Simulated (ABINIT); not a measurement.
# TaF3 (Pm-3m) in ABINIT: band structure with PBEsol

Aim: the band structure of TaF3 with PBEsol.

All numbers are computed with ABINIT 10.8.3 (patched build); they aren't measurements. Logs are shortened: lines on timing, memory, paths and dates and some standing lists are left out, and cuts for length are marked. The log counts tension as positive stress, the text compression.

## 1. The crystal as given

Symmetry: Pm-3m, No. 221, cubic system. Conventional cell: a = 3.901 Å, b = 3.901 Å, c = 3.901 Å, α = 90.00°, β = 90.00°, γ = 90.00°. Around Ta (site symmetry m-3m) lie 6 F at 1.95 Å. F (site symmetry 4/mmm) is surrounded by 2 Ta at 1.95 Å.

## 2. Band structure, PBEsol

run.abi

```
ndtset 2

pp_dirpath "./"
pseudos "Ta.upf, F.upf"

acell 3*1.0 Angstrom
rprim
     3.9012000000     0.0000000000     0.0000000000
     0.0000000000     3.9012000000     0.0000000000
     0.0000000000     0.0000000000     3.9012000000
ntypat 2
znucl 73 9
natom 4
typat 1 2 2 2
xred
     0.0000000000     0.0000000000     0.0000000000
     0.0000000000     0.0000000000     0.5000000000
     0.0000000000     0.5000000000     0.0000000000
     0.5000000000     0.0000000000     0.0000000000

ecut 42.0

ixc -116133

occopt 3
tsmear 0.05 eV

nstep 100

iomode 3
prtwf 0
prteig 0
prtebands 0
enunit 1
prtden1 1

kptopt1 1
ngkpt1 7 7 7
nshiftk1 1
shiftk1 0.0 0.0 0.0
nband1 21
tolvrs1 1.0e-10

iscf2 -2
getden2 1
nband2 27
nbdbuf2 4
tolwfr2 1.0e-11
kptopt2 -5
ndivsm2 8
prteig2 1
kptbounds2
     0.0000000000     0.0000000000     0.0000000000
     0.0000000000     0.5000000000     0.0000000000
     0.5000000000     0.5000000000     0.0000000000
     0.0000000000     0.0000000000     0.0000000000
     0.5000000000     0.5000000000     0.5000000000
     0.0000000000     0.5000000000     0.0000000000
```

Potentials or basis: PseudoDojo NC SR PBEsol v0.4.1 standard.

The run is started by

```sh
$ abinit run.abi > log 2>&1
```

run.abo:

```text
.Version 10.8.3 of ABINIT
 DATASET    1 : space group Pm -3 m (#221); Bravais cP (primitive cubic)
================================================================================
 Values of the parameters that define the memory need for DATASET  1.
     intxc =       0    ionmov =       0      iscf =       7    lmnmax =       8
     lnmax =       8     mgfft =      45  mpssoang =       4    mqgrid =    3001
     natom =       4  nloc_mem =       1    nspden =       1   nspinor =       1
    nsppol =       1      nsym =      48    n1xccc =    2501    ntypat =       2
    occopt =       3   xclevel =       2
       mpw =        5227          nfft =       91125          nkpt =          20
================================================================================
================================================================================

 DATASET    2 : space group Pm -3 m (#221); Bravais cP (primitive cubic)
================================================================================
 Values of the parameters that define the memory need for DATASET  2.
     intxc =       0    ionmov =       0      iscf =      -2    lmnmax =       8
     lnmax =       8     mgfft =      45  mpssoang =       4    mqgrid =    3001
     natom =       4  nloc_mem =       1    nspden =       1   nspinor =       1
    nsppol =       1      nsym =      48    n1xccc =    2501    ntypat =       2
    occopt =       3   xclevel =       2
       mpw =        5238          nfft =       91125          nkpt =          53
================================================================================
================================================================================

--------------------------------------------------------------------------------
------------- Echo of variables that govern the present computation ------------
--------------------------------------------------------------------------------
 -outvars: echo values of preprocessed input variables --------
            acell      1.8897261259E+00  1.8897261259E+00  1.8897261259E+00 Bohr
              amu      1.80947900E+02  1.89984032E+01
             ecut      4.20000000E+01 Hartree
           enunit           1
           getden1          0
           getden2          1
             iscf1          7
             iscf2         -2
                       outvar_i_n : Printing only first  50 k-points.
              ixc     -116133
           jdtset        1    2
                       outvar_i_n : Printing only first  50 k-points.
           kptopt1          1
           kptopt2         -5
         kptrlatt        7    0    0      0    7    0      0    0    7
          kptrlen1     5.16053969E+01
          kptrlen2     3.00000000E+01
            natom           4
            nband1         21
            nband2         27
           nbdbuf1          0
           nbdbuf2          4
           ndtset           2
           ndivsm1          0
           ndivsm2          8
            ngfft          45      45      45
             nkpt1         20
             nkpt2         53
            nstep         100
             nsym          48
           ntypat           2
           occopt           3
        prtebands           0
           prteig1          0
           prteig2          1
            prtwf           0
            rprim      3.9012000000E+00  0.0000000000E+00  0.0000000000E+00
                       0.0000000000E+00  3.9012000000E+00  0.0000000000E+00
                       0.0000000000E+00  0.0000000000E+00  3.9012000000E+00
           shiftk1     0.00000000E+00  0.00000000E+00  0.00000000E+00
           shiftk2     5.00000000E-01  5.00000000E-01  5.00000000E-01
          spgroup         221
           tolvrs1     1.00000000E-10
           tolvrs2     0.00000000E+00
           tolwfr1     0.00000000E+00
[... 230 lines left out ...]
  2.3227E-01  2.6109E-01  3.7387E-01  3.7387E-01  5.9502E-01  5.9502E-01
  6.0631E-01  6.2298E-01  6.2298E-01
 Non-SCF case, kpt    2 (  0.00000  0.06250  0.00000), residuals and eigenvalues=
  3.75E-12  2.56E-12  9.06E-12  7.31E-12  5.22E-12  9.88E-12  2.06E-12  5.27E-12
  8.02E-12  1.78E-12  2.54E-12  2.60E-12  6.11E-12  5.41E-12  4.22E-12  3.07E-12
  6.56E-12  7.65E-12  4.97E-12  1.15E-12  5.45E-12  7.42E-12  2.63E-12  2.13E-10
[... 502 lines left out ...]
 -7.2949E-01 -1.8878E-01 -9.6169E-02 -9.2580E-02 -8.9733E-02 -8.9335E-02
 -7.9884E-02 -6.4017E-02 -6.2457E-02 -6.0555E-02  2.3789E-01  2.9287E-01
  2.9306E-01  3.6322E-01  3.6890E-01  3.8196E-01  5.0820E-01  6.2942E-01
  6.5134E-01  6.7707E-01  6.8107E-01
 Non-SCF case, kpt   53 (  0.00000  0.50000  0.00000), residuals and eigenvalues=
  6.23E-12  3.63E-12  5.62E-12  3.49E-12  6.83E-12  7.74E-12  1.80E-12  2.76E-12
  5.97E-12  1.73E-12  1.80E-12  7.88E-12  6.02E-12  6.39E-12  2.06E-12  4.53E-12
  4.12E-12  7.88E-12  6.28E-12  3.70E-12  9.31E-12  6.23E-12  9.90E-12  3.89E-11
  7.00E-07  6.29E-05  2.38E-05
 -2.3002E+00 -1.0951E+00 -1.0812E+00 -1.0812E+00 -7.7890E-01 -7.7122E-01
 -7.2950E-01 -1.8880E-01 -9.0339E-02 -9.0339E-02 -8.7770E-02 -8.7770E-02
 -8.5763E-02 -6.5871E-02 -6.0087E-02 -6.0087E-02  2.3551E-01  2.9203E-01
  2.9203E-01  3.6030E-01  3.6756E-01  3.7839E-01  5.0741E-01  6.3302E-01
  6.6070E-01  6.8034E-01  6.8039E-01

--- !ResultsGS
iteration_state: {dtset: 2, }
comment   : Summary of ground state results
lattice_vectors:
- [  7.3721996,   0.0000000,   0.0000000, ]
- [  0.0000000,   7.3721996,   0.0000000, ]
- [  0.0000000,   0.0000000,   7.3721996, ]
lattice_lengths: [   7.37220,    7.37220,    7.37220, ]
lattice_angles: [ 90.000,  90.000,  90.000, ] # degrees, (23, 13, 12)
lattice_volume:   4.0067408E+02
convergence: {deltae:  0.000E+00, res2:  0.000E+00, residm:  9.999E-12, diffor:  0.000E+00, }
etotal    :  -1.38836226E+02
entropy   :   0.00000000E+00
fermie    :   2.78196088E-01
cartesian_stress_tensor: null
pressure_GPa: null
xred      :
- [  0.0000E+00,   0.0000E+00,   0.0000E+00, Ta]
- [  0.0000E+00,   0.0000E+00,   5.0000E-01,  F]
- [  0.0000E+00,   5.0000E-01,   0.0000E+00,  F]
- [  5.0000E-01,   0.0000E+00,   0.0000E+00,  F]
cartesian_forces: null
force_length_stats: {min: null, max: null, mean: null, }
...

 Integrated electronic density in atomic spheres:
 ------------------------------------------------
 Atom  Sphere_radius  Integrated_density
    1        2.00000          9.44019554
    2        2.00000          7.22688776
    3        2.00000          7.22688776
    4        2.00000          7.22688776
================================================================================

 ----iterations are completed or convergence reached----

 Mean square residual over all n,k,spin=   46.813E-13; max=  99.993E-13
 reduced coordinates (array xred) for    4 atoms
       0.000000000000      0.000000000000      0.000000000000
       0.000000000000      0.000000000000      0.500000000000
       0.000000000000      0.500000000000      0.000000000000
       0.500000000000      0.000000000000      0.000000000000

 cartesian coordinates (angstrom) at end:
    1      0.00000000000000     0.00000000000000     0.00000000000000
    2      0.00000000000000     0.00000000000000     1.95060000000000
    3      0.00000000000000     1.95060000000000     0.00000000000000
    4      1.95060000000000     0.00000000000000     0.00000000000000
 length scales=  1.889726125908  1.889726125908  1.889726125908 bohr
              =  1.000000000000  1.000000000000  1.000000000000 angstroms
 Eigenvalues (   eV  ) for nkpt=  53  k points:
 kpt#   1, nband= 27, wtk=  1.00000, kpt=  0.0000  0.0000  0.0000 (reduced coord)
 -62.59366  -29.42765  -29.42765  -29.42765  -21.30889  -20.99277  -20.99277   -2.59887
  -2.59887   -2.59887   -1.65496   -1.65496   -1.65496   -1.63912   -1.63912   -1.63912
   6.32051    6.32051    6.32051    7.10474   10.17365   10.17365   16.19129   16.19129
  16.49843   16.95209   16.95209
 kpt#   2, nband= 27, wtk=  1.00000, kpt=  0.0000  0.0625  0.0000 (reduced coord)
 -62.59360  -29.44296  -29.42742  -29.42742  -21.29258  -20.99252  -20.96340   -2.66730
  -2.59728   -2.59728   -1.71299   -1.67828   -1.67828   -1.66029   -1.64287   -1.64287
   6.32379    6.38182    6.38182    7.16669   10.17865   10.28907   15.69261   16.22506
  16.41870   16.97000   16.97254
 kpt#   3, nband= 27, wtk=  1.00000, kpt=  0.0000  0.1250  0.0000 (reduced coord)
 -62.59343  -29.48595  -29.42676  -29.42676  -21.25936  -20.99178  -20.86585   -2.89570
  -2.59241   -2.59241   -1.87720   -1.75398   -1.75398   -1.67542   -1.64301   -1.64301
   6.33318    6.55620    6.55620    7.34319   10.19272   10.59824   14.94038   16.32320
  16.51084   17.02595   17.02595
 kpt#   4, nband= 27, wtk=  1.00000, kpt=  0.0000  0.1875  0.0000 (reduced coord)
 -62.59317  -29.54874  -29.42578  -29.42578  -21.23212  -20.99068  -20.69535   -3.29897
[... 234 lines left out ...]
 -62.59181  -29.79684  -29.45308  -29.45254  -21.09214  -20.89836  -19.84961   -5.13528
  -2.81723   -2.66315   -2.59810   -2.57380   -1.96977   -1.87996   -1.66180   -1.62871
   6.65986    8.03708    8.05596   10.11373   10.14648   10.67318   13.89202   16.90821
  17.37469   17.61985   18.17715
 kpt#  52, nband= 27, wtk=  1.00000, kpt=  0.0455  0.5000  0.0455 (reduced coord)
 -62.59200  -29.79765  -29.42967  -29.42952  -21.16877  -20.96367  -19.85040   -5.13698
  -2.61690   -2.51923   -2.44176   -2.43094   -2.17376   -1.74198   -1.69953   -1.64778
   6.47341    7.96948    7.97443    9.88368   10.03817   10.39353   13.82870   17.12740
  17.72383   18.42399   18.53294
 kpt#  53, nband= 27, wtk=  1.00000, kpt=  0.0000  0.5000  0.0000 (reduced coord)
 -62.59206  -29.79793  -29.42158  -29.42158  -21.19495  -20.98600  -19.85067   -5.13756
  -2.45824   -2.45824   -2.38834   -2.38834   -2.33372   -1.79245   -1.63504   -1.63504
   6.40848    7.94657    7.94657    9.80428   10.00183   10.29658   13.80723   17.22536
  17.97843   18.51307   18.51436

== END DATASET(S) ==============================================================
================================================================================

 -outvars: echo values of variables after computation  --------
            acell      1.8897261259E+00  1.8897261259E+00  1.8897261259E+00 Bohr
           etotal1    -1.3883622574E+02
            fcart1    -0.0000000000E+00 -0.0000000000E+00 -0.0000000000E+00
                      -0.0000000000E+00 -0.0000000000E+00 -0.0000000000E+00
                      -0.0000000000E+00 -0.0000000000E+00 -0.0000000000E+00
                      -0.0000000000E+00 -0.0000000000E+00 -0.0000000000E+00
            rprim      3.9012000000E+00  0.0000000000E+00  0.0000000000E+00
                       0.0000000000E+00  3.9012000000E+00  0.0000000000E+00
                       0.0000000000E+00  0.0000000000E+00  3.9012000000E+00
           strten1    -6.5404403606E-04 -6.5404403606E-04 -6.5404403606E-04
                       0.0000000000E+00  0.0000000000E+00  0.0000000000E+00
           xangst      0.0000000000E+00  0.0000000000E+00  0.0000000000E+00
                       0.0000000000E+00  0.0000000000E+00  1.9506000000E+00
                       0.0000000000E+00  1.9506000000E+00  0.0000000000E+00
                       1.9506000000E+00  0.0000000000E+00  0.0000000000E+00
             xred      0.0000000000E+00  0.0000000000E+00  0.0000000000E+00
                       0.0000000000E+00  0.0000000000E+00  5.0000000000E-01
                       0.0000000000E+00  5.0000000000E-01  0.0000000000E+00
                       5.0000000000E-01  0.0000000000E+00  0.0000000000E+00
 Calculation completed.
```

Run time: 3.4 min. Hardware: 1 thread of Arm Neoverse V2, shared host; peak memory 0.18 GiB.

Results:

```
Free energy                                           : -3777.9262 eV
Pressure                                              : 19.2 GPa
Band gap on the k mesh                                : none (metal or under the smearing width)
Valence electrons inside the program's atomic spheres : Ta 9.44; F 7.23
```

Levels at the corners of the path, in eV from the Fermi level:
```
point  band 13  band 14  band 15  band 16  band 17  band 18  band 19  band 20  band 21  band 22
    Γ    -9.23    -9.21    -9.21    -9.21    -1.25    -1.25    -1.25    -0.47     2.60     2.60
    X    -9.90    -9.36    -9.21    -9.21    -1.16     0.38     0.38     2.23     2.43     2.73
    M    -9.75    -9.60    -9.60    -8.56     0.48     0.48     1.52     3.29     4.96     5.09
    Γ    -9.23    -9.21    -9.21    -9.21    -1.25    -1.25    -1.25    -0.47     2.60     2.60
    R   -11.34    -8.56    -8.56    -8.56     1.80     1.80     1.80     3.73     7.47     7.47
    X    -9.90    -9.36    -9.21    -9.21    -1.16     0.38     0.38     2.23     2.43     2.73
```

Caveat: spin-orbit coupling is left out, which moves the levels of the heavy elements.
